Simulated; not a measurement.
An input for the program (ScRu):

The input input.yaml:

```yaml
crystal:
  lattice: { a: 2.9734018068, b: 2.9734018068, c: 2.9734018068, alpha: 90.0, beta: 90.0, gamma: 90.0 }
  atoms:
    - { symbol: Ru, position: [0.0, 0.0, 0.0] }
    - { symbol: Sc, position: [0.5, 0.5, 0.5] }
kpoints:
  mp_grid: { grid: [8, 8, 8] }
scf:
  occupations: { method: fermi_dirac, width: 0.1 }
hamiltonian:
  xc: pbe
  dispersion: d4
  pseudopotentials: { kind: all_electron, datasets: crystal }
  hubbard:
    sites: [{ species: Ru, l: d, u_eff: 4.5 }, { species: Sc, l: d, u_eff: 7 }]
    double_counting: fll
    projectors: augmentation-sphere
output:
  forces: true
  stress: true
  eigenvalues: true
  elf: true
  volumetric_format: npy
```

Potentials or basis: all-electron PAW datasets made for the crystal.

Command:

```bash
$ dft run input.yaml --threads 1 --pin off --max-ram 2560MiB --backend cpu --events-out ev --progress --plain --runs-dir out
```

What does the program do with it?

The run stopped without a result. It printed:

Output:

```text
Error: hamiltonian.pseudopotentials.datasets: crystal, beside a feature not held to (output.elf: true, beside hamiltonian.hubbard) — the datasets of this kind: all_electron run are made for its crystal, and no such run has been held to what stands beside, or a reason given rules it out; change each as told or leave it out, or set another kind (and leave the keys of all_electron out)
```

The run behind this (2 atoms in its input) lasted 1.5 s of wall time on one thread of Intel Xeon Platinum 8259CL (Skylake/Cascade Lake), with a peak memory of 0.28 GiB. The host was shared, and the program was a development build.
